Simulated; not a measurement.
## What DFT gives for Sr2TiO4

```
CELL_PARAMETERS angstrom
-1.91906 1.91906 6.22558
1.91906 -1.91906 6.22558
1.91906 1.91906 -6.22558
ATOMIC_POSITIONS crystal
Sr 0.35500 0.35500 0.00000
Sr 0.64500 0.64500 0.00000
Ti 0.00000 0.00000 0.00000
O 0.50000 0.00000 0.50000
O 0.00000 0.50000 0.50000
O 0.15200 0.15200 0.00000
O 0.84800 0.84800 0.00000
```

Single point with r2SCAN, with U_eff = 6.19 eV on Ti d, U_eff = 5.69 eV on O p (all-electron-ortho-atomic projectors), collinear spin. Cutoff 500 eV, PAW datasets, 7×7×7 Γ-centred k mesh, tetrahedron filling.

The state carries no moments; the state need not be the lowest.

(1) Give the Bader charges.

(2) Which atom feels the largest force, and which way?

(3) Describe some of the short contacts.

(4) What does the stress say?

(5) Metal or insulator? Give the gap.

(6) Which orbitals make up the band edges?

Origin: a database entry at a rescaled volume. Caveats: empty levels are not fully converged; the input typed no starting moments; an odd or shifted mesh can miss the band edges, so this level's true gap may be smaller; forces this large suggest misplaced atoms in the database entry; atoms or cell far from equilibrium; forces and stress under tetrahedra may miss the slope of the energy.

## Answers

(1) Bader charges in e: Sr +1.64, Ti +2.71, O -1.52 to -1.47. In the mean Ti gives up most and O takes most.

(2) The largest is on O7 (and as large on other atoms): 2.35 eV/Å, components (0.00, 0.00, -2.35). It makes 180° with the line to a nearest neighbour, Ti3 at 1.89 Å, pointing away from it.

(3) Ti–O at 1.89 Å: least valence density 0.85 e/Å³ and ELF 0.24 there. Sr–O at 2.53 Å: least valence density 0.23 e/Å³ and ELF 0.08 there, a closed-shell (ionic or weak) contact. Both are smooth PAW fields, read partly inside the augmentation spheres.

(4) The pressure is 10.4 GPa (compression positive), so with the atoms held at these fractions the cell would first expand; the forces are large, so a full relaxation may end otherwise. The principal stresses 8.8, 8.8, 13.5 GPa differ, so its shape would change too.

(5) The gap on the k mesh is 4.80 eV; the mesh may miss the band edges, so the true gap of this level can be smaller.

(6) Within 0.7 eV of the edges, the states project mainly on O p (95 %) below the gap and on Ti d (91 %) above it.

The run behind this (7 atoms in its input) took 3.5 min of wall time on one thread (processor not recorded). The program was a development build.
